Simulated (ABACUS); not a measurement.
# In2Te3 (Imm2) in ABACUS: single point with LDA

Aim: the single point of In2Te3 with LDA.

Everything below comes from runs of ABACUS 3.10.1. Logs are shortened: lines on timing, memory, paths and dates and some standing lists are left out, and cuts for length are marked.

## 1. The structure

Symmetry: Imm2, No. 44, orthorhombic system. Conventional cell: a = 4.474 Å, b = 13.414 Å, c = 6.449 Å, α = 90.00°, β = 90.00°, γ = 90.00°. Te (site symmetry m) is surrounded by 3 In at 2.86 to 2.89 Å. Te (site symmetry mm2) has 2 In at 2.76 Å as nearest neighbours. Around In (site symmetry m) lie 4 Te at 2.76 to 2.89 Å.

The cell is a database's computed one.

## 2. Single point, LDA

Input file run_abacus.py:

```python
"""ABACUS run from a structure file: ASE reads it, the script writes STRU, KPT and INPUT."""
import re
import subprocess
import spglib
from ase import Atoms
from ase.io import read
from ase.units import Bohr

atoms = read("In2Te3.cif")
cell, frac, numbers = spglib.standardize_cell((atoms.cell[:], atoms.get_scaled_positions(), atoms.numbers), to_primitive=True, symprec=1e-4)
atoms = Atoms(numbers=numbers, cell=cell, scaled_positions=frac, pbc=True)  # the primitive cell
atoms = atoms[(-atoms.numbers).argsort(kind="stable")]  # ABACUS lists atoms element by element
pseudo = {'Te': 'te_lda_v1.uspp.F.UPF', 'In': 'in_lda_v1.4.uspp.F.UPF'}
orbital = {}
magmoms = None
kmesh = [6, 6, 6]
params = {
    'suffix': 'In2Te3',
    'calculation': 'scf',
    'basis_type': 'pw',
    'pseudo_dir': './',
    'symmetry': 1,
    'dft_functional': 'pz',
    'ecutwfc': 40,
    'pseudo_rcut': 10,
    'nspin': 1,
    'nbands': 33,
    'ks_solver': 'dav',
    'smearing_method': 'fd',
    'smearing_sigma': 0.00367493,
    'scf_thr': 1e-08,
    'scf_nmax': 100,
    'mixing_type': 'broyden',
    'mixing_beta': 0.7,
    'cal_force': 1,
    'cal_stress': 1,
    'ecutrho': 320,
    'out_chg': 1,
    'kpar': 4,
}

symbols = atoms.get_chemical_symbols()
elements = list(dict.fromkeys(symbols))
lines = ["ATOMIC_SPECIES"] + [f"{e} {atoms.get_masses()[symbols.index(e)]:.4f} {pseudo[e]}" for e in elements]
if orbital:
    lines += ["", "NUMERICAL_ORBITAL"] + [orbital[e] for e in elements]
lines += ["", "LATTICE_CONSTANT", f"{1 / Bohr:.10f}", "", "LATTICE_VECTORS"]
lines += [" ".join(f"{x:.10f}" for x in v) for v in atoms.cell]
lines += ["", "ATOMIC_POSITIONS", "Direct"]
for e in elements:
    lines += ["", e, "0.0", str(symbols.count(e))]
    for i, p in enumerate(atoms.get_scaled_positions(wrap=False)):
        if symbols[i] == e:
            mag = "" if magmoms is None else " mag " + " ".join(str(x) for x in (magmoms[i] if isinstance(magmoms[i], list) else [magmoms[i]]))
            lines.append(" ".join(f"{x:.10f}" for x in p) + " 1 1 1" + mag)
open("STRU", "w").write("\n".join(lines) + "\n")
open("KPT", "w").write("K_POINTS\n0\nGamma\n%d %d %d 0 0 0\n" % tuple(kmesh))
open("INPUT", "w").write("INPUT_PARAMETERS\n" + "".join(f"{k:<20s}{v}\n" for k, v in params.items()))

done = subprocess.run(['mpirun', '-np', '4', 'abacus'])
if done.returncode:
    raise SystemExit(done.returncode)
log = open("OUT.In2Te3/running_scf.log").read()
print("final energy (eV):", re.findall(r"FINAL_ETOT_IS (\S+)", log))
```

Input file In2Te3.cif:

```cif
data_In2Te3
_cell_length_a 4.47418300
_cell_length_b 13.41356819
_cell_length_c 6.44871662
_cell_angle_alpha 90.00000000
_cell_angle_beta 90.00000000
_cell_angle_gamma 90.00000000
_space_group_name_H-M_alt 'Imm2'
_space_group_name_Hall 'I 2 -2'
_space_group_IT_number 44
loop_
_space_group_symop_operation_xyz
'x,y,z'
'-x,-y,z'
'-x,y,z'
'x,-y,z'
'x+1/2,y+1/2,z+1/2'
'-x+1/2,-y+1/2,z+1/2'
'-x+1/2,y+1/2,z+1/2'
'x+1/2,-y+1/2,z+1/2'
loop_
_atom_site_label
_atom_site_type_symbol
_atom_site_symmetry_multiplicity
_atom_site_Wyckoff_symbol
_atom_site_fract_x
_atom_site_fract_y
_atom_site_fract_z
_atom_site_occupancy
Te1 Te 4 d 0.0000000000 0.3475505000 0.0234335000 1
Te2 Te 2 a 0.0000000000 0.0000000000 0.9731835000 1
In1 In 4 d 0.5000000000 0.3386930000 0.7400540000 1
```

Potentials or basis: GBRV ultrasoft 1.5 LDA, plane waves.

Run with:

```console
$ OMP_NUM_THREADS=1 python run_abacus.py > log
```

running log:

```text
ABACUS v3.10.1

               Atomic-orbital Based Ab-initio Computation at UStc

 ------------------------------------------------------------------------------------

 READING GENERAL INFORMATION
                           global_out_dir = OUT.In2Te3/
                           global_in_card = INPUT
                               pseudo_dir = ./
                              orbital_dir =
                                    DSIZE = 4
                                    GSIZE = 1

 READING UNITCELL INFORMATION
                                    ntype = 2
                  lattice constant (Bohr) = 1.88973
              lattice constant (Angstrom) = 1

 READING ATOM TYPE 1
                               atom label = Te
                      L=0, number of zeta = 1
                      L=1, number of zeta = 1
                      L=2, number of zeta = 1
             number of atom for this type = 3

 READING ATOM TYPE 2
                               atom label = In
                      L=0, number of zeta = 1
                      L=1, number of zeta = 1
                      L=2, number of zeta = 1
             number of atom for this type = 2

                        TOTAL ATOM NUMBER = 5
DIRECT COORDINATES
    atom                   x                   y                   z     mag                  vx                  vy                  vz
taud_Te1            0.3709840000        0.0234335000        0.3475505000  0.0000        0.0000000000        0.0000000000        0.0000000000
taud_Te2            0.6758830000        0.0234335000        0.6524495000  0.0000        0.0000000000        0.0000000000        0.0000000000
taud_Te3            0.9731835000        0.9731835000        0.0000000000  0.0000        0.0000000000        0.0000000000        0.0000000000
taud_In1            0.0787470000        0.2400540000        0.8386930000  0.0000        0.0000000000        0.0000000000        0.0000000000
taud_In2            0.4013610000        0.2400540000        0.1613070000  0.0000        0.0000000000        0.0000000000        0.0000000000

                          Volume (Bohr^3) = 1305.86
                             Volume (A^3) = 193.509

 Lattice vectors: (Cartesian coordinate: in unit of a_0)
             -2.23709            +6.70678            +3.22436
             +2.23709            -6.70678            +3.22436
             +2.23709            +6.70678            -3.22436
 Reciprocal vectors: (Cartesian coordinate: in unit of 2 pi/a_0)
                   +0          +0.0745514            +0.15507
            +0.223504                  +0            +0.15507
            +0.223504          +0.0745514                  +0
 The esolver type has been set to : ksdft_pw

                PAO radial cut off (Bohr) = 10

 Read in pseudopotential file is te_lda_v1.uspp.F.UPF
                     pseudopotential type = US
          exchange-correlation functional = PZ
                 nonlocal core correction = 1
                        valence electrons = 6
                                     lmax = 2
                           number of zeta = 2
                     number of projectors = 5
                           L of projector = 0
                           L of projector = 0
                           L of projector = 1
                           L of projector = 1
                           L of projector = 2
                PAO radial cut off (Bohr) = 10

 Read in pseudopotential file is in_lda_v1.4.uspp.F.UPF
                     pseudopotential type = US
          exchange-correlation functional = PZ
                 nonlocal core correction = 1
                        valence electrons = 13
                                     lmax = 2
                           number of zeta = 3
                     number of projectors = 6
                           L of projector = 0
                           L of projector = 0
                           L of projector = 1
                           L of projector = 1
                           L of projector = 2
                           L of projector = 2
     initial pseudo atomic orbital number = 30

 SETUP THE ELECTRONS NUMBER
            electron number of element Te = 6
      total electron number of element Te = 18
            electron number of element In = 13
      total electron number of element In = 26
            AUTOSET number of electrons:  = 44
                           occupied bands = 22
                                   NBANDS = 33
                                   NLOCAL = 45

%%%%%%%%%%%%%%%%%%%%%%%%%%%%%%%%%%%%%%%%%%%%%%%%%%%%%%%%%%%%%%%%%%%%%%%%%%%%%%%%%%%%%%%%%%%%%%%%%%%%%%%%%%
 Warning: the number of valence electrons in pseudopotential > 3 for In: [Kr] 4d10 5s2 5p1
 Pseudopotentials with additional electrons can yield (more) accurate outcomes, but may be less efficient.
 If you're confident that your chosen pseudopotential is appropriate, you can safely ignore this warning.
%%%%%%%%%%%%%%%%%%%%%%%%%%%%%%%%%%%%%%%%%%%%%%%%%%%%%%%%%%%%%%%%%%%%%%%%%%%%%%%%%%%%%%%%%%%%%%%%%%%%%%%%%%

 SETUP THE PLANE WAVE BASIS
 energy cutoff for charge/potential (unit:Ry) = 160
[... 99 lines left out ...]
                       right hand lattice = 1
(for k-lattice: )
                             BRAVAIS TYPE = 10
                     BRAVAIS LATTICE NAME = 10. Orthorhombic F (face-centered)
                                    ibrav = 10
                       right hand lattice = 1
                        ROTATION MATRICES = 8
                               nkstot_ibz = 46
K-POINTS REDUCTION ACCORDING TO SYMMETRY
     IBZ    DIRECT_X    DIRECT_Y    DIRECT_Z  WEIGHT  ibz2bz
       1  0.00000000  0.00000000  0.00000000  0.0046       0
       2  0.00000000 -0.16666667  0.16666667  0.0185       1
       3  0.00000000 -0.33333333  0.33333333  0.0185       2
       4  0.00000000  0.50000000  0.50000000  0.0093       3
       5 -0.16666667  0.00000000  0.16666667  0.0185       6
       6 -0.16666667 -0.16666667  0.33333333  0.0370       7
[... 22 lines left out ...]
      29  0.50000000  0.33333333  0.33333333  0.0370      58
      30  0.50000000  0.16666667  0.50000000  0.0185      59
[... 16 further k points ...]

                               nkstot now = 46
[... K-POINTS DIRECT COORDINATES: 46 rows ...]

           k-point number in this process = 12
       minimum distributed K point number = 11
[... stars of the k points ...]

[... K-POINTS CARTESIAN COORDINATES: 12 rows ...]

[... K-POINTS DIRECT COORDINATES: 12 rows ...]

 SETUP PLANE WAVES FOR WAVE FUNCTIONS
     energy cutoff for wavefunc (unit:Ry) = 40
              fft grid for wave functions = [ 60, 60, 60 ]
                    number of plane waves = 7973
                         number of sticks = 651

 PARALLEL PW FOR WAVE FUNCTIONS
     PROC   COLUMNS(POT)             PW
        1            651           7973
 --------------- sum -------------------
        1            651           7973

 SETUP NONLOCAL PSEUDOPOTENTIALS IN PLANE WAVE BASIS
 Te non-local projectors:
 projector 1 L=0
 projector 2 L=0
 projector 3 L=1
 projector 4 L=1
 projector 5 L=2
 In non-local projectors:
 projector 1 L=0
 projector 2 L=0
 projector 3 L=1
 projector 4 L=1
 projector 5 L=2
 projector 6 L=2
      TOTAL NUMBER OF NONLOCAL PROJECTORS = 75

 Init Non-Local PseudoPotential table :
 Init Non-Local-Pseudopotential done.

                                     npwx = 5600

 Make real space PAO into reciprocal space.
       max mesh points in Pseudopotential = 771
     dq(describe PAO in reciprocal space) = 0.01
                                    max q = 763

 number of pseudo atomic orbitals for Te is 2
WARNING: norm of atomic wavefunction # 2 of atomic type Te is 0.999977, renormalized

 number of pseudo atomic orbitals for In is 3
WARNING: norm of atomic wavefunction # 3 of atomic type In is 0.99999, renormalized

 -------------------------------------------
 SELF-CONSISTENT
 -------------------------------------------
                                 init_chg = atomic

 PW ALGORITHM --------------- ION=   1  ELEC=   1--------------------------------

 Density error is 2.97773586536
                          Error Threshold = 0.01
----------------------------------------------------------
     Energy           Rydberg                 eV
----------------------------------------------------------
 E_KohnSham     -344.6832204343      -4689.6558028971
 E_Harris       -372.4699990628      -5067.7143213090
 E_Fermi        0.3638672622         4.9506680815
----------------------------------------------------------
[... 75 lines left out ...]
 Density error is 9.40946919397e-09
                          Error Threshold = 8.87417483671e-10
----------------------------------------------------------
     Energy           Rydberg                 eV
----------------------------------------------------------
 E_KohnSham     -345.9179871590      -4706.4556660528
 E_KS(sigma->0) -345.9179185846      -4706.4547330503
 E_Harris       -345.9186172591      -4706.4642390056
 E_band         -15.6389967170       -212.7794663547
 E_one_elec     -156.9103607091      -2134.8749808788
 E_Hartree      102.3697963953       1392.8125340757
 E_xc           -117.4330835805      -1597.7590704045
 E_Ewald        -173.9442021159      -2366.6322828402
 E_entropy(-TS) -0.0001371488        -0.0018660050
 E_descf        0.0000000000         0.0000000000
 E_exx          0.0000000000         0.0000000000
 E_Fermi        0.3434408292         4.6727522034
----------------------------------------------------------

 charge density convergence is achieved
 final etot is -4706.4556661 eV
 EFERMI = 4.6727522034 eV

 STATE ENERGY(eV) AND OCCUPATIONS    NSPIN == 1
 1/12 kpoint (Cartesian) = 0.0000 0.0000 0.0000 (5569 pws)
       1       -10.3003     0.00925926
       2       -10.2983     0.00925926
       3       -10.2272     0.00925926
       4       -10.2264     0.00925926
       5       -10.2227     0.00925926
       6       -10.2057     0.00925926
[... 200 lines left out ...]
      32        10.7851    6.00764e-55
      33        11.2257    8.94882e-59

[... levels at 6 further k points ...]

------------------------------------------------------------------------------------------
 TOTAL-FORCE (eV/Angstrom)
------------------------------------------------------------------------------------------
                       Te1         0.0000000000        -0.1144341200        -0.0892154043
                       Te2         0.0000000000         0.1144341200        -0.0892154043
                       Te3         0.0000000000         0.0000000000         0.1855660712
                       In1         0.0000000000         0.0262692656        -0.0035676313
                       In2         0.0000000000        -0.0262692656        -0.0035676313
------------------------------------------------------------------------------------------

----------------------------------------------------------------
 TOTAL-STRESS (KBAR)
----------------------------------------------------------------
       -31.3772932677         0.0000000000        -0.0000000000
        -0.0000000000       -33.1972972370        -0.0000000000
         0.0000000000         0.0000000000       -33.2761866151
----------------------------------------------------------------
 TOTAL-PRESSURE: -32.616926 KBAR

 --------------------------------------------
 !FINAL_ETOT_IS -4706.4556660527941858 eV
 --------------------------------------------
```

Wall time 4 min (4 MPI ranks of Intel Xeon Platinum 8259CL at 2.50GHz (Skylake/Cascade Lake), shared host); peak memory 2.4 GiB.

Results:

```yaml
Free_energy: -4706.4557 eV
Pressure: -3.3 GPa
Largest_force: 0.186 eV/Å
Band_gap_on_the_k_mesh: none (metal or under the smearing width)
```

Forces in eV/Å, atoms in the order of the input:
```
Te   0.000 -0.114 -0.089
Te   0.000  0.114 -0.089
Te   0.000  0.000  0.186
In   0.000  0.026 -0.004
In   0.000 -0.026 -0.004
```

The run has no spin-orbit coupling, so splittings on Te are missing.
